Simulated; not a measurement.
# Property card for K₂Te

The calculation used DFT PBE, scalar-relativistic, plane waves, PAW.

Settings: cutoff 420 eV, Γ-centred mesh 6×6×6 on the computed 3-atom cell, Gaussian smearing of 0.02 eV; no spin polarisation.

The structure is relaxed at this level of theory with its symmetry kept. Whether it is the stable form of this composition wasn't checked.

Space group Fm-3m (No. 225). a = 8.230 Å, b = 8.230 Å, c = 8.230 Å, α = 90.00°, β = 90.00°, γ = 90.00°
```csv
atom,site,symmetry,x,y,z
K,8c,-43m,0.2500,0.7500,0.7500
Te,4a,m-3m,0.0000,0.0000,0.0000
```

| Item | Value |
| --- | --- |
| Space group | Fm-3m (No. 225) |
| Volume per atom | 46.45 Å³ |
| Formation energy from the elements' standard states (uncorrected) | -1.036 eV/atom |
| Kohn–Sham band gap | 2.14 eV, indirect from L to Γ |
| Löwdin character of the top 1 eV of the valence band | Te 5p 88 %, K 4s 9 % |
| Löwdin character of the lowest 1 eV of the conduction band | K 4s 66 %, Te 5s 14 %, Te 5p 11 %, unprojected 8 % |
| Electron masses at the edge by Cartesian direction of the standard setting (m_e; degenerate bands sorted by energy; no spin-orbit coupling) | x: 0.30; y: 0.30; z: 0.30 |
| Hole masses at the edge by Cartesian direction of the standard setting (m_e; degenerate bands sorted by energy; no spin-orbit coupling) | x: over 30, 1.3; y: over 30, 1.3; z: over 30, 1.3 |
| Bulk modulus | 13.1 GPa |
| Its pressure derivative | 4.4 |
| Electronic dielectric constant xx, yy, zz of the standard setting (independent particles) | 4.0, 4.0, 4.0 |
| Bader charges (e) | K (2 in the cell) 0.76, Te (1 in the cell) -1.51 |

Spin-orbit coupling is left out, which matters for the bands of heavy elements.

Timing: 14 of the runs behind this took 2.9 to 35 s of wall time each (median 4.6 s), on one thread of Intel Xeon Platinum 8259CL (Skylake/Cascade Lake), where recorded. Of these: PBE single point (8 runs), 2.9 to 35 s each; PBE cell relaxation, 13 s. Launch command of the longest: `dft run input.yaml --threads 1 --pin off --max-ram 2560MiB --backend cpu --events-out ev --progress --plain --runs-dir out`. Each time covers all that its run computed. Some hosts were shared, so the times are rough. The program was a development build.
